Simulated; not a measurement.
The system is BaO2.

```
CELL_PARAMETERS angstrom
-1.90080 1.90080 3.38930
1.90080 -1.90080 3.38930
1.90080 1.90080 -3.38930
ATOMIC_POSITIONS crystal
Ba 0.00000 0.00000 0.00000
O 0.60930 0.60930 0.00000
O 0.39070 0.39070 0.00000
```

Base run:

```yaml
Program: an electronic-structure code
Functional: HSE06 form with a typed share of exact exchange
Potentials_or_basis: built-in PAW
Cutoff: "420 eV (not typed: the program's choice for these potentials)"
k_mesh: 6 × 6 × 6
Occupations: fermi-dirac, width 0.05 eV
Spin: no spin polarisation
```

Its results: band gap on the k mesh 5.47 eV, direct; pressure -2.5 GPa; largest force 1.397 eV/Å.

Problem. The run is repeated on the same cell with these changes: functional from HSE06 form with a typed share of exact exchange to HSE06. What comes out?

Solution. Band gap on the k mesh 3.81 eV, direct; pressure 0.1 GPa; largest force 0.678 eV/Å.

Caveats: spin-orbit coupling is left out, which moves the levels of the heavy elements; the PAW data sets come from PBE, with cores solved anew for the run's functional, which leaves a small shift of forces and pressure; the thresholds are loose for stress; forces of over 1 eV/Å show positions far from the minimum, so gaps and moduli don't describe the material at rest (some runs).

A k mesh can miss the band edges.

Run times: of two timed runs behind this (inputs of 3 atoms), the shorter took 31 s of wall time and the longer 34 s, on 2 threads of Arm Neoverse V2. Launch command: `dft run input.yaml --threads 2 --pin off --max-ram 5632MiB --backend cpu --events-out ev --progress --plain --runs-dir out`. The hosts were shared, and the program was a development build.
